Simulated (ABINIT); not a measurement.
# TaC (Fm-3m) in ABINIT: further runs, part 2 of 2

ABINIT 10.8.3 (patched build).

## (4) Band structure, HCTH407

Input file run.abi:

```
# Datasets: ground state, then fixed potential
ndtset 2

# Pseudopotentials
pp_dirpath "./"
pseudos "Ta.GGA_PBE-JTH.xml, C.GGA_PBE-JTH.xml"

# Structure
acell 5.9409148474 5.9409148474 5.9409148474
rprim
     0.0000000000     0.7071067812     0.7071067812
     0.7071067812     0.0000000000     0.7071067812
     0.7071067812     0.7071067812     0.0000000000
ntypat 2
znucl 73 6
natom 2
typat 1 2
xred
     0.0000000000     0.0000000000     0.0000000000
     0.5000000000     0.5000000000     0.5000000000

# Plane-wave basis
ecut 20.0
pawecutdg 40.0

# Exchange and correlation
ixc 27

# Bands and occupations
occopt 3
tsmear 0.05 eV

# SCF cycle
nstep 100

# Output
iomode 3
prtwf 0
prteig 0
prtebands 0
enunit 1
prtden1 1
prtvha1 1
prtvclmb1 1
prtpot1 1

# Dataset 1
kptopt1 1
ngkpt1 10 10 10
nshiftk1 1
shiftk1 0.0 0.0 0.0
nband1 13
tolvrs1 1.0e-9

# Dataset 2: bands along G-X-W-K-G-L-U-W-L-K
iscf2 -2
getden2 1
nband2 17
nbdbuf2 2
tolwfr2 1.0e-12
kptopt2 -9
ndivsm2 8
prteig2 1
kptbounds2
     0.0000000000     0.0000000000     0.0000000000
     0.5000000000     0.0000000000     0.5000000000
     0.5000000000     0.2500000000     0.7500000000
     0.3750000000     0.3750000000     0.7500000000
     0.0000000000     0.0000000000     0.0000000000
     0.5000000000     0.5000000000     0.5000000000
     0.6250000000     0.2500000000     0.6250000000
     0.5000000000     0.2500000000     0.7500000000
     0.5000000000     0.5000000000     0.5000000000
     0.3750000000     0.3750000000     0.7500000000
```

Potentials or basis: JTH PAW PBE v2.0.

Run with:

```bash
$ abinit run.abi > log 2>&1
```

run.abo:

```text
.Version 10.8.3 of ABINIT
 DATASET    1 : space group Fm -3 m (#225); Bravais cF (face-center cubic)
================================================================================
 Values of the parameters that define the memory need for DATASET  1.
     intxc =       0    ionmov =       0      iscf =       7    lmnmax =      18
     lnmax =       6     mgfft =      24  mpssoang =       3    mqgrid =    3001
     natom =       2  nloc_mem =       2    nspden =       1   nspinor =       1
    nsppol =       1      nsym =      48    n1xccc =       1    ntypat =       2
    occopt =       3   xclevel =       2
       mpw =         644          nfft =       13824          nkpt =          47
 PAW method is used; the additional fine FFT grid is defined by:
   mgfftf=        36    nfftf =     46656
================================================================================
================================================================================

 DATASET    2 : space group Fm -3 m (#225); Bravais cF (face-center cubic)
================================================================================
 Values of the parameters that define the memory need for DATASET  2.
     intxc =       0    ionmov =       0      iscf =      -2    lmnmax =      18
     lnmax =       6     mgfft =      24  mpssoang =       3    mqgrid =    3001
     natom =       2  nloc_mem =       2    nspden =       1   nspinor =       1
    nsppol =       1      nsym =      48    n1xccc =       1    ntypat =       2
    occopt =       3   xclevel =       2
       mpw =         648          nfft =       13824          nkpt =         139
 PAW method is used; the additional fine FFT grid is defined by:
   mgfftf=        36    nfftf =     46656
================================================================================
================================================================================

--------------------------------------------------------------------------------
------------- Echo of variables that govern the present computation ------------
--------------------------------------------------------------------------------
 -outvars: echo values of preprocessed input variables --------
            acell      5.9409148474E+00  5.9409148474E+00  5.9409148474E+00 Bohr
              amu      1.80947900E+02  1.20110000E+01
             ecut      2.00000000E+01 Hartree
           enunit           1
           getden1          0
           getden2          1
             iscf1          7
             iscf2         -2
                       outvar_i_n : Printing only first  50 k-points.
              ixc          27
           jdtset        1    2
                       outvar_i_n : Printing only first  50 k-points.
           kptopt1          1
           kptopt2         -9
         kptrlatt       10    0    0      0   10    0      0    0   10
          kptrlen1     5.94091485E+01
          kptrlen2     3.00000000E+01
            natom           2
            nband1         13
            nband2         17
           nbdbuf1          0
           nbdbuf2          2
           ndtset           2
           ndivsm1          0
           ndivsm2          8
            ngfft          24      24      24
          ngfftdg          36      36      36
             nkpt1         47
             nkpt2        139
            nstep         100
             nsym          48
           ntypat           2
[... 1236 lines left out ...]
 Non-SCF case, kpt  138 (  0.38393  0.38393  0.73214), residuals and eigenvalues=
  6.09E-13  9.17E-13  3.79E-13  6.44E-13  1.67E-13  1.39E-13  5.94E-13  1.44E-13
  2.17E-13  3.71E-13  1.90E-13  2.83E-13  3.05E-13  9.41E-13  4.68E-13  1.04E-11
  1.16E-07
 -2.3915E+00 -1.1604E+00 -1.1568E+00 -1.1486E+00 -2.7154E-01 -5.8937E-02
 -1.7153E-02  1.9657E-02  1.5297E-01  2.7684E-01  3.1025E-01  3.9616E-01
  4.0916E-01  5.6172E-01  6.0819E-01  6.7720E-01  8.2075E-01
 Non-SCF case, kpt  139 (  0.37500  0.37500  0.75000), residuals and eigenvalues=
  9.58E-13  5.11E-13  3.54E-13  1.95E-13  3.43E-13  2.98E-13  8.57E-13  9.71E-13
  3.46E-13  5.51E-13  2.21E-13  2.27E-13  6.38E-13  4.25E-13  6.72E-13  6.82E-12
  2.25E-06
 -2.3915E+00 -1.1607E+00 -1.1565E+00 -1.1489E+00 -2.7509E-01 -5.1484E-02
 -1.6293E-02  2.5611E-02  1.4437E-01  2.8113E-01  3.1215E-01  3.9547E-01
  3.9770E-01  5.5477E-01  6.0772E-01  6.8817E-01  8.2985E-01

--- !ResultsGS
iteration_state: {dtset: 2, }
comment   : Summary of ground state results
lattice_vectors:
- [  0.0000000,   4.2008612,   4.2008612, ]
- [  4.2008612,   0.0000000,   4.2008612, ]
- [  4.2008612,   4.2008612,   0.0000000, ]
lattice_lengths: [   5.94091,    5.94091,    5.94091, ]
lattice_angles: [ 60.000,  60.000,  60.000, ] # degrees, (23, 13, 12)
lattice_volume:   1.4826717E+02
convergence: {deltae:  0.000E+00, res2:  0.000E+00, residm:  1.000E-12, diffor:  0.000E+00, }
etotal    :  -6.51696890E+01
entropy   :   0.00000000E+00
fermie    :   1.64898355E-01
cartesian_stress_tensor: null
pressure_GPa: null
xred      :
- [  0.0000E+00,   0.0000E+00,   0.0000E+00, Ta]
- [  5.0000E-01,   5.0000E-01,   5.0000E-01,  C]
cartesian_forces: null
force_length_stats: {min: null, max: null, mean: null, }
...

 Integrated electronic density in atomic spheres:
 ------------------------------------------------
 Atom  Sphere_radius  Integrated_density
    1        2.41973         10.73563562
    2        1.50737          2.48941976

================================================================================

 ----iterations are completed or convergence reached----

 Mean square residual over all n,k,spin=   49.923E-14; max=  10.000E-13
 reduced coordinates (array xred) for    2 atoms
       0.000000000000      0.000000000000      0.000000000000
       0.500000000000      0.500000000000      0.500000000000

 cartesian coordinates (angstrom) at end:
    1      0.00000000000000     0.00000000000000     0.00000000000000
    2      2.22299999853699     2.22299999853699     2.22299999853699
 length scales=  5.940914847400  5.940914847400  5.940914847400 bohr
              =  3.143796747027  3.143796747027  3.143796747027 angstroms
 Eigenvalues (   eV  ) for nkpt= 139  k points:
 kpt#   1, nband= 17, wtk=  1.00000, kpt=  0.0000  0.0000  0.0000 (reduced coord)
 -65.13301  -31.08211  -31.08211  -31.08211  -10.36346    3.21879    3.21879    3.21879
   4.09927    4.09927    4.09927    5.14224    5.14224   11.04260   14.35764   28.32010
  28.32011
 kpt#   2, nband= 17, wtk=  1.00000, kpt=  0.0217  0.0000  0.0217 (reduced coord)
 -65.13274  -31.08533  -31.08325  -31.08325  -10.34586    3.14837    3.14837    3.19514
   3.75353    4.19355    4.19355    5.14970    5.48471   11.08034   14.40402   28.09068
  28.12456
 kpt#   3, nband= 17, wtk=  1.00000, kpt=  0.0435  0.0000  0.0435 (reduced coord)
 -65.13194  -31.09471  -31.08658  -31.08658  -10.29334    2.99354    2.99354    3.12558
   3.14791    4.42030    4.42030    5.17216    6.07945   11.19544   14.54161   27.54965
  27.56520
 kpt#   4, nband= 17, wtk=  1.00000, kpt=  0.0652  0.0000  0.0652 (reduced coord)
 -65.13061  -31.11010  -31.09210  -31.09210  -10.20709    2.51050    2.81943    2.81943
   3.01395    4.71280    4.71280    5.20890    6.69173   11.39263   14.76599   26.88108
  26.88126
 kpt#   5, nband= 17, wtk=  1.00000, kpt=  0.0870  0.0000  0.0870 (reduced coord)
[... 525 lines left out ...]
   4.70266    7.34332    8.21164   11.02981   11.85107   15.07256   16.65622   18.23210
  21.31582
 kpt# 137, nband= 17, wtk=  1.00000, kpt=  0.3929  0.3929  0.7143 (reduced coord)
 -65.07712  -31.58104  -31.46839  -31.24577   -7.28122   -1.84492   -0.49013    0.37020
   4.42280    7.42972    8.34238   10.85739   11.49785   15.29378   16.57259   18.26286
  21.86405
 kpt# 138, nband= 17, wtk=  1.00000, kpt=  0.3839  0.3839  0.7321 (reduced coord)
 -65.07634  -31.57575  -31.47792  -31.25473   -7.38895   -1.60375   -0.46675    0.53490
   4.16257    7.53326    8.44235   10.78019   11.13392   15.28519   16.54960   18.42744
  22.33364
 kpt# 139, nband= 17, wtk=  1.00000, kpt=  0.3750  0.3750  0.7500 (reduced coord)
 -65.07585  -31.58477  -31.46902  -31.26262   -7.48549   -1.40094   -0.44336    0.69692
   3.92841    7.64980    8.49412   10.76141   10.82209   15.09617   16.53697   18.72598
  22.58138

== END DATASET(S) ==============================================================
================================================================================

 -outvars: echo values of variables after computation  --------
            acell      5.9409148474E+00  5.9409148474E+00  5.9409148474E+00 Bohr
           etotal1    -6.5169689028E+01
            fcart1    -0.0000000000E+00 -0.0000000000E+00 -0.0000000000E+00
                      -0.0000000000E+00 -0.0000000000E+00 -0.0000000000E+00
            rprim      0.0000000000E+00  7.0710678120E-01  7.0710678120E-01
                       7.0710678120E-01  0.0000000000E+00  7.0710678120E-01
                       7.0710678120E-01  7.0710678120E-01  0.0000000000E+00
           strten1     1.6185416112E-04  1.6185416112E-04  1.6185416112E-04
                       0.0000000000E+00  0.0000000000E+00  0.0000000000E+00
           xangst      0.0000000000E+00  0.0000000000E+00  0.0000000000E+00
                       2.2229999985E+00  2.2229999985E+00  2.2229999985E+00
             xred      0.0000000000E+00  0.0000000000E+00  0.0000000000E+00
                       5.0000000000E-01  5.0000000000E-01  5.0000000000E-01
 Calculation completed.
```

What came out:

| Property | Result |
| --- | --- |
| Free energy | -1773.3576 eV |
| Pressure | -4.8 GPa |
| Band gap on the k mesh | none (metal or under the smearing width) |
| Valence electrons inside the program's atomic spheres | Ta 10.74; C 2.49 |

Levels at the corners of the path, in eV from the Fermi level:
```csv
point,band 4,band 5,band 6,band 7,band 8,band 9,band 10,band 11,band 12,band 13
Γ,-35.57,-14.85,-1.27,-1.27,-1.27,-0.39,-0.39,-0.39,0.66,0.66
X,-35.81,-12.74,-4.67,-4.53,-1.71,-1.71,2.58,4.08,4.08,6.96
W,-35.82,-11.86,-5.23,-5.01,-5.01,1.67,1.67,4.09,5.01,6.33
K,-35.75,-11.97,-5.89,-4.93,-3.79,-0.56,3.16,4.01,6.27,6.33
Γ,-35.57,-14.85,-1.27,-1.27,-1.27,-0.39,-0.39,-0.39,0.66,0.66
L,-35.64,-10.48,-8.70,-5.42,-5.42,2.73,2.73,3.73,5.31,9.98
U,-35.75,-11.97,-5.89,-4.93,-3.79,-0.56,3.16,4.01,6.27,6.33
W,-35.82,-11.86,-5.23,-5.01,-5.01,1.67,1.67,4.09,5.01,6.33
L,-35.64,-10.48,-8.70,-5.42,-5.42,2.73,2.73,3.73,5.31,9.98
K,-35.75,-11.97,-5.89,-4.93,-3.79,-0.56,3.16,4.01,6.27,6.33
```

Caveat: the PAW data sets were made with another functional, which shifts forces and pressure a little; spin-orbit coupling is left out, which moves the levels of the heavy elements.

## (5) Overview

| task | level | spin | gap on the mesh (eV) | pressure (GPa) |
| --- | --- | --- | --- | --- |
| band structure | BP86 | SOC, no magnetisation | none | 8.2 |
| equation of state | BLYP | off | - | - |
| band structure | HCTH407 | off | none | -4.8 |

Alike in all rows: potentials or basis JTH PAW PBE v2.0; cell as given; k mesh 10 × 10 × 10; cutoff (eV) 544; smearing fermi-dirac 0.05 eV.

Caveats: the PAW data sets were made with another functional, which shifts forces and pressure a little; pressures at fixed basis lie under the slope of the energies (some runs); spin-orbit coupling is left out, which moves the levels of the heavy elements (some runs).

Absolute energies hang on the potentials; compare differences alone.
